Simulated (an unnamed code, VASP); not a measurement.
**Ti2O: VASP beside the unnamed code**

The input INCAR:

```
PREC = Accurate
ENCUT = 520
EDIFF = 1E-6
ISMEAR = 0
SIGMA = 0.1
LREAL = F
LASPH = T
NELM = 100
ALGO = Normal
ISIF = 2
LWAVE = F
LCHARG = F
LDIPOL = T
IDIPOL = 3
DIPOL = 0.5 0.5 0.336
GGA = PE
NBANDS = 39
```

KPOINTS

```
Automatic mesh
0
Gamma
  9 9 1
```

Contents of POSCAR:

```
Ti2O
1.0
    2.9788563680      0.0000000000      0.0000000000
   -1.4894281840      2.5797652889      0.0000000000
    0.0000000000      0.0000000000     22.8294033481
Ti O
4 2
Direct
    0.3333333333      0.6666666667      0.1752126387
    0.6666666667      0.3333333333      0.2872878940
    0.3333333333      0.6666666667      0.3868265952
    0.6666666667      0.3333333333      0.4962636638
    0.0000000000      0.0000000000      0.2312502663
    0.0000000000      0.0000000000      0.4408221894
```

Input for the unnamed code:

```yaml
crystal:
  lattice:
    - [2.9788563635, 0.0, 0.0]
    - [-1.4894281818, 2.579765285, 0.0]
    - [0.0, 0.0, 22.8294033646]
  atoms:
    - { symbol: Ti, position: [0.3333333333, 0.6666666667, 0.1752126385] }
    - { symbol: O, position: [0.0, 0.0, 0.2312502662] }
    - { symbol: Ti, position: [0.6666666667, 0.3333333333, 0.2872878939] }
    - { symbol: Ti, position: [0.3333333333, 0.6666666667, 0.3868265944] }
    - { symbol: O, position: [0.0, 0.0, 0.440822189] }
    - { symbol: Ti, position: [0.6666666667, 0.3333333333, 0.4962636642] }
basis:
  ecutwfc: 420
kpoints:
  mp_grid: { grid: [9, 9, 1] }
hamiltonian:
  xc: pbe
  pseudopotentials: { kind: paw, paw: { folder: soft_1 } }
scf:
  occupations: { method: gaussian, width: 0.1 }
output:
  forces: true
  eigenvalues: true
efield:
  axis: 3
  dipole_correction: true
  ramp_width: 0.04
```

Alike in both runs: task single point; functional PBE; k mesh 9 × 9 × 1; occupations gaussian, width 0.1 eV; no spin polarisation.

```csv
,VASP,unnamed code
version,VASP 6.6.1,unnamed code
potentials or method,"VASP PAW PBE potentials, release 64 (Ti_sv, O)","scalar-relativistic, plane waves, PAW"
plane-wave cutoff (eV),520,420
valence electrons in the cell,60,60
```

|  | VASP | unnamed code | unnamed code less VASP |
| --- | --- | --- | --- |
| gap on the k mesh at the Fermi level (eV) | none | none | - |
| rms of the force components (eV/Å) | 0.094 | 0.102 | +0.0081 |

A gap of «none» marks a metal or a gap that the smearing closes. With one functional, cell and mesh, what is left measures potentials, basis and numerics.

Caveats: semilocal functionals often make such compounds metallic where correlation or magnetic order opens a gap, which also shifts bond lengths.
